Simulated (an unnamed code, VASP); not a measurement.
Two plane-wave programs on TiTe

INCAR

```
  PREC = Accurate
  ENCUT = 520
  EDIFF = 1E-7
  ISMEAR = -1
  SIGMA = 0.05
  LREAL = False
  LASPH = True
  NELM = 100
  ALGO = Normal
  ISIF = 2
  LWAVE = False
  LCHARG = False
  GGA = PE
  NBANDS = 26
```

File KPOINTS:

```
regular mesh
0
Gamma
  8 8 4
```

The input POSCAR:

```
TiTe
1.0
    3.8420000000      0.0000000000      0.0000000000
   -1.9210000000      3.3272696013      0.0000000000
    0.0000000000      0.0000000000      6.4030000000
Te Ti
2 2
Direct
    0.6780480000      0.3333160000      0.7564290000
    0.3395530000      0.6661550000      0.2463310000
    0.0056240000      0.0033350000      0.4986600000
   -0.0102310000     -0.0019290000      0.0013040000
```

Contents of input.yaml:

```yaml
crystal:
  lattice:
    - [3.842, 0.0, 0.0]
    - [-1.921, 3.3272696013, 0.0]
    - [0.0, 0.0, 6.403]
  atoms:
    - { symbol: Te, position: [0.678048, 0.333316, 0.756429] }
    - { symbol: Te, position: [0.339553, 0.666155, 0.246331] }
    - { symbol: Ti, position: [0.005624, 0.003335, 0.49866] }
    - { symbol: Ti, position: [-0.010231, -0.001929, 0.001304] }
hamiltonian:
  xc: pbe
  pseudopotentials: { kind: paw }
kpoints:
  mp_grid: { grid: [8, 8, 4] }
scf:
  occupations: { method: fermi_dirac, width: 0.05 }
output:
  forces: true
  stress: true
  eigenvalues: true
  write_density: true
  write_potential: true
  elf: true
  volumetric_format: npy
```

Change from the starting cell: atoms moved at random, drawn with an rms of 0.05 Å.

Alike in both runs: task single point; functional PBE; k mesh 8 × 8 × 4; occupations fermi-dirac, width 0.05 eV; no spin polarisation.

|  | VASP | unnamed code |
| --- | --- | --- |
| version | VASP 6.6.1 | unnamed code |
| potentials or method | VASP PAW PBE potentials, release 64 (Te, Ti_sv) | unnamed-code PAW |
| plane-wave cutoff (eV) | 520 | 420 |
| valence electrons in the cell | 36 | 56 |

The unnamed code gave:

- gap on the k mesh at the Fermi level (eV): none
- pressure (GPa): 8.1
- largest component of the traceless stress (GPa): 3.86
- rms of the force components (eV/Å): 0.312

Problem. Estimate VASP's values.

Solution. gap on the k mesh at the Fermi level (eV): none; pressure (GPa): 8.1; largest component of the traceless stress (GPa): 3.87; rms of the force components (eV/Å): 0.312.

Atom by atom the forces differ by 0.001 eV/Å (rms over components). A gap of «none» marks a metal or a gap that the smearing closes. The functional is the same, so the differences come from potentials, cutoffs and numerics. The two sets of potentials don't hold the same shells in valence.

The runs have no spin-orbit coupling, so splittings on Te are missing.

Time and hardware:

- unnamed code: 20 s of wall time on 2 threads of an Arm Neoverse V1, started by `dft run input.yaml --threads 2 --pin off --max-ram 5120MiB --backend cpu --events-out ev --progress --plain --runs-dir out`.

Each run was timed once on a host shared with other jobs, which can slow it. A time includes anything else that the run computed. The unnamed code was a development build. These times show the scale of the cost.
